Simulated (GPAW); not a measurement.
Set up this calculation in GPAW 26.7.0, as an ASE script.

```
Task                : band structure
Functional          : PBEsol
Potentials or basis : PAW data sets generated in the run's folder for this functional
Cutoff              : 600 eV
Basis               : pw
k mesh              : 6 × 6 × 6
Occupations         : fermi-dirac, width 0.05 eV
Spin                : no spin polarisation
Maxiter             : 150
Band path           : GXMGRX,MR
Band points         : 80
```

Crystal: Mo3Ir.

```
Ir Mo
1.0
     5.00278    0.00000    0.00000
     0.00000    5.00278    0.00000
     0.00000    0.00000    5.00278
Ir Mo
2 6
Cartesian
  0.0000 0.0000 0.0000
  2.5014 2.5014 2.5014
  0.0000 2.5014 3.7521
  0.0000 2.5014 1.2507
  3.7521 0.0000 2.5014
  1.2507 0.0000 2.5014
  2.5014 3.7521 0.0000
  2.5014 1.2507 0.0000
```

The cell comes from a database or a generator and needn't be the stable form of this composition.

One way to write it, as run:

run.py

```python
from ase import Atoms
from ase.dft.bandgap import bandgap
from ase.io import write
from ase.units import GPa
from gpaw import GPAW, PW, setup_paths

setup_paths.insert(0, '.')

atoms = Atoms(['Ir', 'Ir', 'Mo', 'Mo', 'Mo', 'Mo', 'Mo', 'Mo'],
              cell=[[5.002782, 0.0, 0.0],
                    [0.0, 5.002782, 0.0],
                    [0.0, 0.0, 5.002782]],
              scaled_positions=[[0.0, 0.0, 0.0],
                                [0.5, 0.5, 0.5],
                                [0.0, 0.5, 0.75],
                                [0.0, 0.5, 0.25],
                                [0.75, 0.0, 0.5],
                                [0.25, 0.0, 0.5],
                                [0.5, 0.75, 0.0],
                                [0.5, 0.25, 0.0]],
              pbc=True)

calc = GPAW(mode=PW(600),
            xc='PBEsol',
            kpts={'size': (6, 6, 6), 'gamma': True},
            occupations={'name': 'fermi-dirac', 'width': 0.05},
            nbands=96,
            convergence={'density': 1e-05, 'energy': 1e-05},
            maxiter=150,
            txt='gpaw.txt')
atoms.calc = calc
energy = atoms.get_potential_energy()
forces = atoms.get_forces()
stress = atoms.get_stress()
calc.write('gs.gpw')
write('result.traj', atoms)
print(f'Energy: {energy:.6f} eV')
print('Forces (eV/A):')
print(forces.round(4))
print('Stress (GPa):', (stress / GPa).round(3))
print('Fermi level:', round(calc.get_fermi_level(), 4), 'eV')
print(f'Gap: {bandgap(calc)[0]:.4f} eV, direct: {bandgap(calc, direct=True)[0]:.4f} eV')

path = atoms.cell.bandpath('GXMGRX,MR', npoints=80, eps=1e-4)
bs_calc = calc.fixed_density(kpts=path, symmetry='off', nbands=131,
                             convergence={'bands': 'CBM+6.0', 'eigenstates': 1e-6}, txt='bands.txt')
bs = bs_calc.band_structure()
bs.write('bs.json')
print(f'Gap on the path: {bandgap(bs_calc)[0]:.4f} eV')
```

Potentials or basis: PAW data sets generated in the run's folder for this functional, pw.

Command:

```sh
$ gpaw-setup -f PBEsol Ir Mo
$ OMP_NUM_THREADS=1 python run.py
```

It gave:

| Quantity | Value |
| --- | --- |
| Pressure | -11.0 GPa |
| Band gap along the path | none (metal or under the smearing width) |

Caveat: spin-orbit coupling is left out, which moves the levels of the heavy elements.

Run time: 18 min on 1 thread of Arm Neoverse V1, with other jobs on the host, peak memory 1.3 GiB.
